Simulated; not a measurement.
# CeNi2As2 (I4/mmm): a series of runs, part 2 of 2

Earlier steps stand in the parts before.

## Step 3: Band structure, PBEsol, non-collinear spin, ferromagnetic start, spin-orbit coupling

Contents of input.yaml:

```yaml
crystal:
  lattice:
    - [-2.0071461965, 2.0071461965, 5.046394377]
    - [2.0071461965, -2.0071461965, 5.046394377]
    - [2.0071461965, 2.0071461965, -5.046394377]
  atoms:
    - { symbol: Ce, position: [0.0, 0.0, 0.0], spin: 1.0, spin_axis: [0.707, 0.707, 0.0] }
    - { symbol: As, position: [0.36656116, 0.36656116, 0.0] }
    - { symbol: As, position: [0.63343884, 0.63343884, 0.0] }
    - { symbol: Ni, position: [0.75, 0.25, 0.5], spin: 1.0, spin_axis: [0.707, 0.707, 0.0] }
    - { symbol: Ni, position: [0.25, 0.75, 0.5], spin: 1.0, spin_axis: [0.707, 0.707, 0.0] }
hamiltonian:
  xc: pbesol
  pseudopotentials: { kind: paw_fr }
magnetization:
  noncollinear: true
  spin_orbit: true
kpoints:
  mp_grid: { grid: [9, 9, 9] }
  band_path:
    path:
      - [[0.0, 0.0, 0.0], [0.0, 0.0, 0.5], [-0.0790980255, 0.0790980255, 0.5], [-0.2895490127, 0.2895490127, 0.2895490127], [0.0, 0.0, 0.0], [0.5, 0.5, -0.5], [0.2895490127, 0.7104509873, -0.2895490127], [0.0, 0.5, 0.0], [0.25, 0.25, 0.25], [0.5, 0.5, -0.0790980255], [0.5, 0.5, -0.5]]
      - [[0.0, 0.0, 0.5], [0.25, 0.25, 0.25]]
    npoints: 14
scf:
  occupations: { method: fermi_dirac, width: 0.05 }
  n_extra_bands: 12
output:
  forces: true
  stress: true
  eigenvalues: true
  fatbands: false
```

Potentials or basis: built-in PAW.

The run is started by

```console
$ dft run input.yaml --threads 2 --pin off --max-ram 5632MiB --backend cpu --events-out ev --progress --plain --runs-dir out
```

Log:

```text
Warning: output.stress: scf.convergence.dr2_threshold = 1e-7 eV (the SCF's general default) is looser than the 5e-10 eV advised for a printed stress (1e-10 eV for each atom of the cell: 5). What an SCF threshold leaves in a stress goes as its square root, and in the free energy as the threshold itself, and one threshold admits the most on a small cell: of the crystals measured, under no hybrid functional and no lock of the moments, on runs that ended without the residual-converged pass, on stresses that held no estimate of that error, the worst erred by over 100 MPa in a component at 1e-7 eV an atom and by under 5 at 1e-10. Set scf.convergence.dr2_threshold to 5e-10 eV or tighter. The threshold is an SCF's pass mark: one that does not reach it within its budget of iterations ends unconverged, or closes short of it on a stop that the run arms, and scf.convergence.dr2_threshold's page says what that costs each kind of run
Warning: RAYON_NUM_THREADS=2 ignored (pool sized by the plan → 2); use --threads N
basis.fft_grid_basis auto: the FFT boxes are laid along the combinations [[1, 0, 1], [0, 1, 1], [0, 0, 1]] of the cell's own vectors, 4.014, 4.014 and 5.790 Å long. The dense box has 27×27×40 points. Along the cell's own vectors, as sized, it would have 40×40×40, 2.19 times as many. Of the 4 symmetry operations that the crystal satisfies within crystal.symmetry.tolerance (time reversal apart; of a slab, those that keep its plane) the dense box along the cell's own vectors carries 4, and the one as laid loses 2 of those. basis.fft_grid_basis: typed keeps the cell's own vectors: state it where this run's energies or levels are differenced outside the engine with another run's, or held beside a run that keeps those vectors.
scf.n_extra_bands = 12 over 78 filled bands (N_el = 78.0): the run solves 90 bands
Engine: dft, aarch64-unknown-linux-gnu
Pseudopotentials: kind: paw_fr
Pseudopotential: Ce, paw_fr, valence charge 12, recommended cutoff 420 eV (normal), Ce.paw#standard-fr
Pseudopotential: As, paw_fr, valence charge 15, recommended cutoff 420 eV (normal), As.paw#standard-fr
Pseudopotential: Ni, paw_fr, valence charge 18, recommended cutoff 420 eV (normal), Ni.paw#standard-fr
Functional definition: PBEsol
  exchange = pbesol_x
  correlation = pbesol_c
Crystal: 5 atoms, lattice volume = 81.320 Å³
Basis set: ecut = 420 eV, 1621 PW (Γ), FFT grids on a1+a3, a2+a3, a3, exchange–correlation on 54×54×80 points (8 copies of the dense FFT grid, shifted against one another)
Bands: 90, of which v1, the nominal top of the filled ones, is band 78 counted from 1 (77 counted from 0)
Symmetry: 4 space group operations + 4 with time reversal
Magnetic group: BNS 69.524 (UNI 622), of the structure as read, at distance tolerance 4.3e-5 Å
k-points: 125 of 729 (time reversal used)
Projection manifold: j_resolved (fully-relativistic pseudo-atomic orbitals)
Non-local potential: Ce, projectors of the file, l = 0: 3, l = 1: 4, l = 2: 4, l = 3: 6
Non-local potential: As, projectors of the file, l = 0: 2, l = 1: 4, l = 2: 6, l = 3: 2
Non-local potential: Ni, projectors of the file, l = 0: 3, l = 1: 4, l = 2: 6, l = 3: 2
PAW form: soft (Blöchl's): semilocal exchange-correlation on the pseudo side does not see the compensation charge
[... 63 lines left out ...]
E sigma→0 (E₀):  -27731.556393 eV
Entropy (-TS):   -0.055918 eV (-11.184 meV/atom)
Fermi energy:    16.290702 eV
--- Per-component energies (eV) ---
  E_band       = -928.182658
  E_kinetic    = 1155.278037
  E_local      = -12534.356252  (includes V_loc(G=0)·N_el)
  E_nonlocal   = -93.537682
  E_hartree    = 5873.010344
  E_xc         = -552.017636
  E_vxc        = -629.712780  (∫ρ·V_xc dr)
  E_paw        = -12182.836922  (= ΣΔE_a)
  E_vpaw       = -571.871163  (= ΣTr[D̂ρ^β])
  E_aug_tail   = 0.001050  (compensation charges beyond the density's cutoff)
  E_ewald      = -9399.633153
  E_core_change = 2.563780  (= ΣΔE_core)
  E_smearing   = -0.055918  (= −TS)
  E_closure    = 0.000000  (closes the sum)
  Σ components = -27731.584352   (vs F -27731.584352, Δ=0.00e0)
--- Forces (eV/Å), atoms counted from 1 ---
  atom   1  Ce    -0.00000000    -0.00000000     0.00000000
  atom   2  As     0.00000000     0.00000000     0.27861384
  atom   3  As    -0.00000000     0.00000000    -0.27861384
  atom   4  Ni     0.00000000     0.00000000     0.00000000
  atom   5  Ni    -0.00000000    -0.00000000    -0.00000000
  max |Σ_I F_I| component: 5.64e-18 eV/Å
--- Stress (GPa, compression-positive) ---
       -0.912526      -0.004614      -0.000000
       -0.004614      -0.912526      -0.000000
       -0.000000      -0.000000      -1.342206
  P = ⅓ Tr σ = -1.0558 GPa (-10.558 kbar)
--- Band table (eV; the first three rows and the last of 125) ---
  k-point 0: bands = ["-86.7065", "-86.7038", "-86.7027", "-86.7000", "-48.7673", "-48.7658", "-48.7539", "-48.7523", "-46.5940", "-46.5910", "-46.5881", "-46.5852", "-46.5557", "-46.5554", "-46.5287", "-46.5283", "-20.1412", "-20.1410", "-20.1297", "-20.1296", "-20.0737", "-20.0737", "-20.0719", "-20.0719", "-19.4225", "-19.4223", "-19.3986", "-19.3984", "-19.3923", "-19.3923", "-19.3816", "-19.3816", "-19.3309", "-19.3309", "-19.3287", "-19.3287", "-18.3384", "-18.2434", "-3.0164", "-2.9792", "-0.4387", "-0.3973", "-0.2268", "-0.2247", "2.6920", "2.6963", "5.7053", "5.7086", "9.4333", "9.4412", "12.2027", "12.2030", "12.3101", "12.3102", "12.5789", "12.5792", "12.6829", "12.6831", "13.0620", "13.0684", "13.2011", "13.2037", "14.2077", "14.2171", "14.3703", "14.3750", "14.6210", "14.6222", "14.6356", "14.6356", "14.7782", "14.7790", "15.1399", "15.1638", "15.3785", "15.3813", "16.0829", "16.0991", "16.2035", "16.2150", "16.4898", "16.5121", "16.5579", "16.6514", "16.7427", "16.8241", "16.8470", "16.8877", "16.9361", "16.9667"]
  k-point 1: bands = ["-86.7063", "-86.7036", "-86.7029", "-86.7002", "-48.7665", "-48.7650", "-48.7547", "-48.7531", "-46.5937", "-46.5907", "-46.5885", "-46.5856", "-46.5541", "-46.5538", "-46.5303", "-46.5299", "-20.1412", "-20.1410", "-20.1299", "-20.1298", "-20.0738", "-20.0738", "-20.0719", "-20.0719", "-19.4225", "-19.4223", "-19.3987", "-19.3986", "-19.3926", "-19.3926", "-19.3816", "-19.3816", "-19.3309", "-19.3308", "-19.3286", "-19.3286", "-18.3316", "-18.2365", "-3.0400", "-3.0042", "-0.4537", "-0.4315", "-0.3253", "-0.3008", "2.9578", "2.9639", "5.6239", "5.6267", "9.6296", "9.6376", "11.8193", "11.8248", "12.0987", "12.1039", "12.2861", "12.2911", "12.7512", "12.7548", "13.2003", "13.2074", "13.2976", "13.3002", "14.2015", "14.2078", "14.3673", "14.3728", "14.5407", "14.5430", "14.5620", "14.5646", "14.6675", "14.6690", "15.1584", "15.1784", "15.4732", "15.4771", "15.8788", "15.9133", "16.2697", "16.3672", "16.5311", "16.5386", "16.5551", "16.6416", "16.7772", "16.8415", "16.8521", "16.8932", "16.9365", "16.9614"]
  k-point 2: bands = ["-86.7057", "-86.7035", "-86.7030", "-86.7008", "-48.7646", "-48.7630", "-48.7567", "-48.7551", "-46.5932", "-46.5901", "-46.5896", "-46.5868", "-46.5498", "-46.5496", "-46.5342", "-46.5337", "-20.1412", "-20.1410", "-20.1303", "-20.1302", "-20.0738", "-20.0738", "-20.0719", "-20.0719", "-19.4224", "-19.4223", "-19.3989", "-19.3988", "-19.3933", "-19.3933", "-19.3816", "-19.3816", "-19.3311", "-19.3310", "-19.3285", "-19.3285", "-18.3142", "-18.2191", "-3.0934", "-3.0601", "-0.5432", "-0.5225", "-0.4534", "-0.3814", "3.4987", "3.5067", "5.4813", "5.4834", "9.8136", "9.8208", "11.1352", "11.1405", "11.3896", "11.3970", "12.3797", "12.3860", "12.9335", "12.9367", "13.4096", "13.4171", "13.4373", "13.4395", "14.1280", "14.1336", "14.2215", "14.2276", "14.3837", "14.3857", "14.4299", "14.4311", "14.5119", "14.5125", "15.2181", "15.2328", "15.5398", "15.5453", "15.6462", "15.6607", "16.4310", "16.5126", "16.5130", "16.5539", "16.5894", "16.6135", "16.7968", "16.8400", "16.8471", "16.8665", "16.9325", "16.9356"]
  k-point 124: bands = ["-86.7064", "-86.7037", "-86.7028", "-86.7001", "-48.7669", "-48.7653", "-48.7543", "-48.7527", "-46.5938", "-46.5909", "-46.5883", "-46.5854", "-46.5549", "-46.5546", "-46.5295", "-46.5292", "-20.1406", "-20.1405", "-20.1306", "-20.1305", "-20.0743", "-20.0743", "-20.0713", "-20.0713", "-19.4225", "-19.4223", "-19.3987", "-19.3986", "-19.3941", "-19.3941", "-19.3799", "-19.3799", "-19.3304", "-19.3304", "-19.3290", "-19.3290", "-18.3331", "-18.2381", "-3.0576", "-3.0202", "-0.5805", "-0.5415", "-0.2774", "-0.2648", "3.9332", "3.9389", "4.2361", "4.2443", "10.8438", "10.8500", "12.0405", "12.0448", "12.1739", "12.1776", "12.2281", "12.2333", "12.4911", "12.4955", "12.8861", "12.8938", "13.2434", "13.2465", "13.6631", "13.6730", "14.6289", "14.6337", "14.7090", "14.7095", "14.8595", "14.8642", "15.4623", "15.4663", "15.5950", "15.6103", "16.1976", "16.2513", "16.2979", "16.3318", "16.3670", "16.3920", "16.5145", "16.5428", "16.6473", "16.6748", "16.7703", "16.8756", "16.9799", "17.0107", "17.0557", "17.0792"]
```

Wall time 14 min (2 threads of Arm Neoverse V2, shared host); peak memory 1.8 GiB.

Results:

- Free energy: -27731.5844 eV
- Pressure: -1.1 GPa
- Band gap on the k mesh: none (metal or under the smearing width)
- Net moment: 0.22 μB per cell
- Absolute moment: 0.23 μB per cell

Stress tensor (GPa, compression positive):
```
-0.91  0.00  0.00
 0.00 -0.91  0.00
 0.00  0.00 -1.34
```

Levels at the corners of the path, in eV from the Fermi level:
| point | band 75 | band 76 | band 77 | band 78 | band 79 | band 80 | band 81 | band 82 |
| --- | --- | --- | --- | --- | --- | --- | --- | --- |
| Γ | -0.91 | -0.91 | -0.21 | -0.19 | -0.09 | -0.08 | 0.20 | 0.22 |
| X | -0.74 | -0.74 | -0.73 | -0.72 | -0.33 | -0.27 | 0.15 | 0.18 |
| Y | -0.81 | -0.80 | -0.71 | -0.71 | -0.19 | -0.13 | 0.16 | 0.19 |
| S | -0.71 | -0.70 | 0.09 | 0.14 | 0.18 | 0.21 | 0.25 | 0.29 |
| Γ | -0.91 | -0.91 | -0.21 | -0.19 | -0.09 | -0.08 | 0.20 | 0.22 |
| Z | -0.08 | -0.04 | -0.03 | -0.02 | 0.07 | 0.13 | 0.19 | 0.21 |
| S1 | -0.71 | -0.70 | 0.09 | 0.14 | 0.18 | 0.21 | 0.25 | 0.29 |
| N | -0.36 | -0.31 | 0.03 | 0.12 | 0.17 | 0.18 | 0.20 | 0.23 |
| P | -0.74 | -0.74 | -0.73 | -0.73 | -0.40 | -0.35 | 0.14 | 0.18 |
| Y1 | -0.81 | -0.80 | -0.72 | -0.71 | -0.19 | -0.13 | 0.17 | 0.18 |
| Z | -0.08 | -0.04 | -0.03 | -0.02 | 0.07 | 0.13 | 0.19 | 0.21 |
| X | -0.74 | -0.74 | -0.73 | -0.72 | -0.33 | -0.27 | 0.15 | 0.18 |
| P | -0.74 | -0.74 | -0.73 | -0.73 | -0.40 | -0.35 | 0.14 | 0.18 |

Moments on the atoms (μB; x, y, z):
```
Ce  0.13 0.13 0.00
As  0.00 0.00 0.00
As  0.00 0.00 0.00
Ni  0.00 0.00 0.00
Ni  0.00 0.00 0.00
```

Caveat: the magnetic or orbital state may not be the lowest; without U or exact exchange the f levels are misplaced, which can close gaps and shift moments and volumes; the PAW data sets come from PBE, with cores solved anew for the run's functional, which leaves a small shift of forces and pressure; the starting moments weren't kept; the thresholds are loose for stress. The state reached can hang on the start; a lower one may exist.
